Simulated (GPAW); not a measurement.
# ZrS (Fm-3m) in GPAW: convergence with smearing width (eV)

Aim: find how far smearing width (eV) must go before the results for ZrS settle, at PBE. This setting moves, with any that are tied to it; all else stays.

Program: GPAW 26.7.0. These are calculated values, not measurements. Logs are shortened: lines on timing, memory, paths and dates and some standing lists are left out, and cuts for length are marked. The log counts tension as positive stress, the text compression.

### 1 The crystal as given

It takes space group Fm-3m (No. 225, cubic). The conventional cell has a = 5.250 Å, b = 5.250 Å, c = 5.250 Å, α = 90.00°, β = 90.00°, γ = 90.00°. Zr (site symmetry m-3m) has 6 S at 2.62 Å as nearest neighbours. S (site symmetry m-3m) is surrounded by 6 Zr at 2.62 Å.

### 2 With smearing width (eV) 0.5

run.py

```python
from ase.dft.bandgap import bandgap
from ase.io import read, write
from ase.units import GPa
from gpaw import GPAW, PW

atoms = read('ZrS.xyz')

calc = GPAW(mode=PW(600),
            xc='PBE',
            kpts={'size': (9, 9, 9), 'gamma': True},
            occupations={'name': 'methfessel-paxton', 'order': 0, 'width': 0.5},
            nbands=19,
            convergence={'density': 1e-05, 'energy': 1e-05},
            maxiter=100,
            txt='gpaw.txt')
atoms.calc = calc
energy = atoms.get_potential_energy()
forces = atoms.get_forces()
stress = atoms.get_stress()
calc.write('gs.gpw')
write('result.traj', atoms)
print(f'Energy: {energy:.6f} eV')
print('Forces (eV/A):')
print(forces.round(4))
print('Stress (GPa):', (stress / GPa).round(3))
print('Fermi level:', round(calc.get_fermi_level(), 4), 'eV')
print(f'Gap: {bandgap(calc)[0]:.4f} eV, direct: {bandgap(calc, direct=True)[0]:.4f} eV')
```

ZrS.xyz

```xyz
2
Lattice="0.0000000000 2.6250000000 2.6250000000 2.6250000000 0.0000000000 2.6250000000 2.6250000000 2.6250000000 0.0000000000" Properties=species:S:1:pos:R:3 pbc="T T T"
Zr     0.0000000000      0.0000000000      0.0000000000
S      2.6250000000      2.6250000000      2.6250000000
```

Potentials or basis: GPAW PAW data sets (gpaw-data 1.2.1), pw.

Started as:

```sh
> OMP_NUM_THREADS=1 python run.py
```

Run time: 17 s. Hardware: 1 thread of Arm Neoverse V1, shared host; peak memory 0.15 GiB.

What came out:

* Free energy: -14.4005 eV
* Pressure: -1.7 GPa
* Band gap on the k mesh: none (metal or under the smearing width)

### 3 With smearing width (eV) 0.3

Changes to run.py since step 2:

```diff
@@ -10,3 +10,3 @@
             kpts={'size': (9, 9, 9), 'gamma': True},
-            occupations={'name': 'methfessel-paxton', 'order': 0, 'width': 0.5},
+            occupations={'name': 'methfessel-paxton', 'order': 0, 'width': 0.3},
             nbands=19,
```

ZrS.xyz is that of step 2.

Potentials or basis: GPAW PAW data sets (gpaw-data 1.2.1), pw.

Started as:

```sh
> OMP_NUM_THREADS=1 python run.py
```

It took 17 s on 1 thread of Arm Neoverse V1, shared host; peak memory 0.15 GiB.

Results:

| Item | Value |
| --- | --- |
| Free energy | -14.3451 eV |
| Pressure | -2.1 GPa |
| Band gap on the k mesh | none (metal or under the smearing width) |

### 4 With smearing width (eV) 0.2

Changes to run.py since step 3:

```diff
@@ -10,3 +10,3 @@
             kpts={'size': (9, 9, 9), 'gamma': True},
-            occupations={'name': 'methfessel-paxton', 'order': 0, 'width': 0.3},
+            occupations={'name': 'methfessel-paxton', 'order': 0, 'width': 0.2},
             nbands=19,
```

ZrS.xyz is that of step 3.

Started as:

```sh
> OMP_NUM_THREADS=1 python run.py
```

It took 17 s on 1 thread of Arm Neoverse V1, shared host; peak memory 0.15 GiB.

The run converged. Its results:

```yaml
Free_energy: -14.3273 eV
Pressure: -2.2 GPa
Band_gap_on_the_k_mesh: none (metal or under the smearing width)
```

### 5 With smearing width (eV) 0.15

Changes to run.py since step 4:

```diff
@@ -10,3 +10,3 @@
             kpts={'size': (9, 9, 9), 'gamma': True},
-            occupations={'name': 'methfessel-paxton', 'order': 0, 'width': 0.2},
+            occupations={'name': 'methfessel-paxton', 'order': 0, 'width': 0.15},
             nbands=19,
```

ZrS.xyz is that of step 4.

Started as:

```sh
> OMP_NUM_THREADS=1 python run.py
```

Run time: 17 s. Hardware: 1 thread of Arm Neoverse V1, shared host; peak memory 0.15 GiB.

It converged, with:

```
Free energy            : -14.3208 eV
Pressure               : -2.3 GPa
Band gap on the k mesh : none (metal or under the smearing width)
```

### 6 With smearing width (eV) 0.1

Changes to run.py since step 5:

```diff
@@ -10,3 +10,3 @@
             kpts={'size': (9, 9, 9), 'gamma': True},
-            occupations={'name': 'methfessel-paxton', 'order': 0, 'width': 0.15},
+            occupations={'name': 'methfessel-paxton', 'order': 0, 'width': 0.1},
             nbands=19,
```

ZrS.xyz is that of step 5.

Potentials or basis: GPAW PAW data sets (gpaw-data 1.2.1), pw.

Started as:

```sh
> OMP_NUM_THREADS=1 python run.py
```

Wall time 17 s (1 thread of Arm Neoverse V1, shared host); peak memory 0.15 GiB.

The run converged. Its results:

```
Free energy            : -14.3162 eV
Pressure               : -2.3 GPa
Band gap on the k mesh : none (metal or under the smearing width)
```

### 7 With smearing width (eV) 0.05

Changes to run.py since step 6:

```diff
@@ -10,3 +10,3 @@
             kpts={'size': (9, 9, 9), 'gamma': True},
-            occupations={'name': 'methfessel-paxton', 'order': 0, 'width': 0.1},
+            occupations={'name': 'methfessel-paxton', 'order': 0, 'width': 0.05},
             nbands=19,
```

ZrS.xyz is that of step 6.

Started as:

```sh
> OMP_NUM_THREADS=1 python run.py
```

Run time: 17 s. Hardware: 1 thread of Arm Neoverse V1, shared host; peak memory 0.15 GiB.

Results (log left out):

* Free energy: -14.3136 eV
* Pressure: -2.3 GPa
* Band gap on the k mesh: none (metal or under the smearing width)

### 8 With smearing width (eV) 0.025

Changes to run.py since step 7:

```diff
@@ -10,3 +10,3 @@
             kpts={'size': (9, 9, 9), 'gamma': True},
-            occupations={'name': 'methfessel-paxton', 'order': 0, 'width': 0.05},
+            occupations={'name': 'methfessel-paxton', 'order': 0, 'width': 0.025},
             nbands=19,
```

ZrS.xyz is that of step 7.

Started as:

```sh
> OMP_NUM_THREADS=1 python run.py
```

Run time: 17 s. Hardware: 1 thread of Arm Neoverse V1, shared host; peak memory 0.15 GiB.

It converged, with:

```yaml
Free_energy: -14.3128 eV
Pressure: -2.3 GPa
Band_gap_on_the_k_mesh: none (metal or under the smearing width)
```

### 9 With smearing width (eV) 0.01

Changes to run.py since step 8:

```diff
@@ -10,3 +10,3 @@
             kpts={'size': (9, 9, 9), 'gamma': True},
-            occupations={'name': 'methfessel-paxton', 'order': 0, 'width': 0.025},
+            occupations={'name': 'methfessel-paxton', 'order': 0, 'width': 0.01},
             nbands=19,
```

ZrS.xyz is that of step 8.

Potentials or basis: GPAW PAW data sets (gpaw-data 1.2.1), pw.

Started as:

```sh
> OMP_NUM_THREADS=1 python run.py
```

gpaw.txt:

```text
__  _  _
 | _ |_)|_||  |
 |__||  | ||/\| - 26.7.0

Input parameters:
  mode=PW(ecut=600.0),
  convergence={'density': 1e-05, 'energy': 1e-05},
  kpts=MonkhorstPack(size=(9, 9, 9), gamma=True),
  maxiter=100,
  nbands=19,
  occupations=Occupations(name='methfessel-paxton', order=0, width=0.01),
  xc=XC(name='PBE')

Diagonalizing LCAO Hamiltonian
Converting LCAO to pw mode

               S

       Zr

Atoms  # Å, Bohr magnetons
|   | symbol |        x |        y |        z |    initial magnetic moments |
|---|--------|----------|----------|----------|-----------------------------|
| 0 |     Zr | 0.000000 | 0.000000 | 0.000000 | ( 0.0000,  0.0000,  0.0000) |
| 1 |      S | 2.625000 | 2.625000 | 2.625000 | ( 0.0000,  0.0000,  0.0000) |

Unit cell  # Å
| periodic |        x |        y |        z |  lengths |    angles |
|----------|----------|----------|----------|----------|-----------|
|      yes | 0.000000 | 2.625000 | 2.625000 | 3.712311 | 60.000000 |
|      yes | 2.625000 | 0.000000 | 2.625000 | 3.712311 | 60.000000 |
|      yes | 2.625000 | 2.625000 | 0.000000 | 3.712311 | 60.000000 |

Number of symmetries: 48
Symmetry operations  # r_c * U_cc + t_c -> r_c
|    | kind |            matrix            |
|----|------|------------------------------|
|  0 |  σ   |  1, 0, 0,  1, 0,-1,  1,-1, 0 |
|  1 |  C2  |  1, 0, 0,  1,-1, 0,  1, 0,-1 |
|  2 |  E   |  1, 0, 0,  0, 1, 0,  0, 0, 1 |
|  3 |  σ   |  1, 0, 0,  0, 0, 1,  0, 1, 0 |
|  4 |  C4  |  1, 0,-1,  1, 0, 0,  1,-1, 0 |
|  5 |  S6  |  1, 0,-1,  1,-1, 0,  1, 0, 0 |
|  6 |  σ   |  1, 0,-1,  0, 1,-1,  0, 0,-1 |
|  7 |  C3  |  1, 0,-1,  0, 0,-1,  0, 1,-1 |
|  8 |  S6  |  1,-1, 0,  1, 0, 0,  1, 0,-1 |
|  9 |  C4  |  1,-1, 0,  1, 0,-1,  1, 0, 0 |
| 10 |  C3  |  1,-1, 0,  0,-1, 1,  0,-1, 0 |
| 11 |  σ   |  1,-1, 0,  0,-1, 0,  0,-1, 1 |
| 12 |  σ   |  0, 1, 0,  1, 0, 0,  0, 0, 1 |
| 13 |  C4  |  0, 1, 0,  0, 1,-1, -1, 1, 0 |
| 14 |  C3  |  0, 1, 0,  0, 0, 1,  1, 0, 0 |
| 15 |  S6  |  0, 1, 0, -1, 1, 0,  0, 1,-1 |
| 16 |  C2  |  0, 1,-1,  1, 0,-1,  0, 0,-1 |
| 17 |  σ   |  0, 1,-1,  0, 1, 0, -1, 1, 0 |
| 18 |  S4  |  0, 1,-1,  0, 0,-1,  1, 0,-1 |
| 19 |  C4  |  0, 1,-1, -1, 1, 0,  0, 1, 0 |
| 20 |  C3  |  0, 0, 1,  1, 0, 0,  0, 1, 0 |
| 21 |  σ   |  0, 0, 1,  0, 1, 0,  1, 0, 0 |
| 22 |  S6  |  0, 0, 1,  0,-1, 1, -1, 0, 1 |
| 23 |  C4  |  0, 0, 1, -1, 0, 1,  0,-1, 1 |
| 24 |  S4  |  0, 0,-1,  1, 0,-1,  0, 1,-1 |
| 25 |  C3  |  0, 0,-1,  0, 1,-1,  1, 0,-1 |
| 26 |  C2  |  0, 0,-1,  0,-1, 0, -1, 0, 0 |
| 27 |  S6  |  0, 0,-1, -1, 0, 0,  0,-1, 0 |
| 28 |  S4  |  0,-1, 1,  1,-1, 0,  0,-1, 0 |
| 29 |  C4  |  0,-1, 1,  0, 0, 1, -1, 0, 1 |
| 30 |  C2  |  0,-1, 1,  0,-1, 0,  1,-1, 0 |
| 31 |  σ   |  0,-1, 1, -1, 0, 1,  0, 0, 1 |
| 32 |  C3  |  0,-1, 0,  1,-1, 0,  0,-1, 1 |
| 33 |  S6  |  0,-1, 0,  0, 0,-1, -1, 0, 0 |
| 34 |  S4  |  0,-1, 0,  0,-1, 1,  1,-1, 0 |
| 35 |  C2  |  0,-1, 0, -1, 0, 0,  0, 0,-1 |
| 36 |  C2  | -1, 1, 0,  0, 1, 0,  0, 1,-1 |
| 37 |  S6  | -1, 1, 0,  0, 1,-1,  0, 1, 0 |
| 38 |  S4  | -1, 1, 0, -1, 0, 1, -1, 0, 0 |
| 39 |  C3  | -1, 1, 0, -1, 0, 0, -1, 0, 1 |
| 40 |  S6  | -1, 0, 1,  0, 0, 1,  0,-1, 1 |
| 41 |  C2  | -1, 0, 1,  0,-1, 1,  0, 0, 1 |
| 42 |  C3  | -1, 0, 1, -1, 1, 0, -1, 0, 0 |
| 43 |  S4  | -1, 0, 1, -1, 0, 0, -1, 1, 0 |
| 44 |  C2  | -1, 0, 0,  0, 0,-1,  0,-1, 0 |
| 45 |  i   | -1, 0, 0,  0,-1, 0,  0, 0,-1 |
| 46 |  σ   | -1, 0, 0, -1, 1, 0, -1, 0, 1 |
| 47 |  C2  | -1, 0, 0, -1, 0, 1, -1, 1, 0 |

BZ-sampling:
  Number of BZ points: 729
  Number of IBZ points: 35

  Monkhorst-Pack size: [9, 9, 9]
  Monkhorst-Pack shift: [0, 0, 0]

K-points  # in reciprocal-cell coordinates
|     |                                coordinates |     weight |
|-----|--------------------------------------------|------------|
|   0 | (  0.00000000,   0.00000000,   0.00000000) | 0.00137174 |
|   1 | (  0.11111111,   0.11111111,   0.00000000) | 0.00823045 |
|   2 | (  0.11111111,   0.11111111,   0.11111111) | 0.01097394 |
|   3 | (  0.22222222,   0.11111111,   0.11111111) | 0.01646091 |
|   4 | (  0.22222222,   0.22222222,   0.00000000) | 0.00823045 |
|   5 | (  0.22222222,   0.22222222,   0.11111111) | 0.03292181 |
|   6 | (  0.22222222,   0.22222222,   0.22222222) | 0.01097394 |
|   7 | (  0.33333333,   0.22222222,   0.11111111) | 0.03292181 |
|   8 | (  0.33333333,   0.22222222,   0.22222222) | 0.03292181 |
|   9 | (  0.33333333,   0.33333333,  -0.33333333) | 0.01646091 |
| ... |                                            |            |
|  34 | (  0.44444444,   0.44444444,   0.44444444) | 0.01097394 |

Plane wave coefficients: 1243
Cutoff: 600.0 eV

Spin-components: 1 (collinear spins)
Bands:           19
Projectors:      11
Spin-degeneracy: 2
Datatype:        complex128

Parallelization:
  kpt:    1
  domain: 1
  band:   1

Density:
  Valence electrons: 18.0
  Components: 1
  Grid points: [21 21 21]
  Charge: 0.0  # |e|

Potential:
  Grid points: [21 21 21]

species:
  Zr:
    name:    Zirconium
    Z:       40.0
    valence: 12
    core:    28
    charge:  0.0  # [|e|]
    compensation charges:
      type: gauss
      rc: 0.40  # [Å]
      lmax: 2
    cutoffs:
      filter: 2.39  # [Å]
      core: 1.59  # [Å]
    projectors
    | kind |    occ | energy [eV] | rcut [Å] |
    |------|--------|-------------|----------|
    |   4s |  2.000 |     -54.478 |    1.323 |
    |   5s |  2.000 |      -4.438 |    1.323 |
    |   4p |  6.000 |     -32.467 |    1.334 |
    |   5p |  0.000 |      -1.470 |    1.334 |
    |   4d |  2.000 |      -3.600 |    1.244 |
    |    d |        |      23.611 |    1.244 |

    Using partial waves for Zr as LCAO basis

  S:
    name:    Sulfur
    Z:       16.0
    valence: 6
    core:    10
    charge:  0.0  # [|e|]
    compensation charges:
      type: gauss
      rc: 0.24  # [Å]
      lmax: 2
    cutoffs:
      filter: 1.77  # [Å]
      core: 1.66  # [Å]
    projectors
    | kind |    occ | energy [eV] | rcut [Å] |
    |------|--------|-------------|----------|
    |   3s |  2.000 |     -17.254 |    0.974 |
    |   3p |  4.000 |      -7.008 |    0.979 |
    |    s |        |       9.957 |    0.974 |
    |    p |        |      20.203 |    0.979 |
    |    d |        |       0.000 |    0.900 |

    Using partial waves for S as LCAO basis

Reference energy: -108751.191133  # eV

eigensolver:
  PPCG
  Converge bands: occupied
  niter=2

density mixing:
  MSR1-Mixer
  Pratt-step length: 0.05
  Maximum mixing coefficient: 0.75
  Old densities: 10
  SVD Regularization: 0.005
  Good broyden scale: 1.0
  Trust region scale: 1.0
  Backstep threshold: 4.0
  History deletion threshold: 6.0
  Fourier metric: weight=20.0, sigma=0.015

occupation numbers:
  Methfessel-Paxton:
    width: 0.0100  # eV
    order: 0

poisson solver:
  ecut: 4800.0  # eV

xc functional:
  name: PBE with 2 nearest neighbor stencil

convergence criteria:
[... 6 lines left out ...]
|iter     | |      energy | eigst |  dens |
|---------|-|-------------|-------|-------|
|iter:   1| |  -14.416385 | +0.33 |       |
|iter:   2| |  -14.398917 | -1.73 | -1.35 |
|iter:   3| |  -14.306657 | -1.90 | -1.39 |
|iter:   4| |  -14.310393 | -3.26 | -1.90 |
|iter:   5| |  -14.312085 | -3.77 | -2.20 |
|iter:   6| |  -14.312094 | -5.42 | -3.29 |
|iter:   7| |  -14.312095c| -6.80 | -4.06 |
|iter:   8| |  -14.312095c| -7.50c| -4.45 |
|iter:   9| |  -14.312095c| -9.15c| -5.83c|

Converged in 9 steps
Energy contributions relative to reference atoms: (reference = -108751.191133)

Energy contributions:
  Kinetic:           7.712659
  Coulomb:          -7.818737
  Zero:              0.384524
  External:          0.000000
  Xc:              -14.590371
  Entropy:          -0.000339
  Spinorbit:         0.000000
  ----------------------------
  Free energy:     -14.312264
  Extrapolated:    -14.312095

dipole moment: (-19.136472, -19.136472, -19.136472)  # |e|*Ang

Fermi level: 11.231
Eigenvalues  # (at kpt = [0.000, 0.000, 0.000])
| band index |      eig [eV] | occ [0-2] |
|------------|---------------|-----------|
|          0 |       -38.759 |     2.000 |
|        ... |               |           |
|          5 |         7.702 |     2.000 |
|          6 |         7.702 |     2.000 |
|          7 |         7.702 |     2.000 |
|          8 |         9.913 |     2.000 |
|          9 |         9.913 |     2.000 |
|         10 |         9.913 |     2.000 |
|         11 |        10.588 |     2.000 |
|         12 |        10.588 |     2.000 |
|         13 |        13.107 |     0.000 |
|         14 |        18.481 |     0.000 |
|         15 |        23.344 |     0.000 |
|         16 |        23.344 |     0.000 |
|         17 |        23.344 |     0.000 |
|         18 |        27.670 |     0.000 |

No gap
No difference between direct/indirect transitions

Forces  # eV/Ang
|       x |        y |       z |
|---------|----------|---------|
| 0.00000 |  0.00000 | 0.00000 |  # Zr   0
| 0.00000 | -0.00000 | 0.00000 |  # S    1

Stress tensor  # eV/Ang^3
|        x |         y |         z |
|----------|-----------|-----------|
| 0.014599 |  0.000000 |  0.000000 |
| 0.000000 |  0.014599 | -0.000000 |
| 0.000000 | -0.000000 |  0.014599 |

# Writing to gs.gpw (mode='')
```

Wall time 17 s (1 thread of Arm Neoverse V1, shared host); peak memory 0.15 GiB.

Results:

- Free energy: -14.3123 eV
- Pressure: -2.3 GPa
- Band gap on the k mesh: none (metal or under the smearing width)

### 10 Result

```tsv
smearing width (eV)	energy less the tightest run, at zero smearing (meV/atom)	pressure (GPa)	SCF cycles	CPU time (s)	peak memory (GiB)
0.5	-1.17	-1.74	9	17	0.15
0.3	-0.72	-2.11	9	17	0.15
0.2	-0.25	-2.23	9	17	0.15
0.15	-0.14	-2.28	9	17	0.15
0.1	-0.29	-2.32	9	17	0.15
0.05	-0.31	-2.34	9	17	0.15
0.025	-0.13	-2.34	9	17	0.15
0.01	0.00	-2.34	9	17	0.15
```

Against the tightest run, the energy stays within 1 meV/atom from 0.3 on; the pressure stays within 0.1 GPa from 0.15 on. Narrower smearing needs a denser k mesh, so at a fixed mesh the narrowest width isn't the most accurate. The tightest run that finished is the yardstick and may itself not be fully converged.
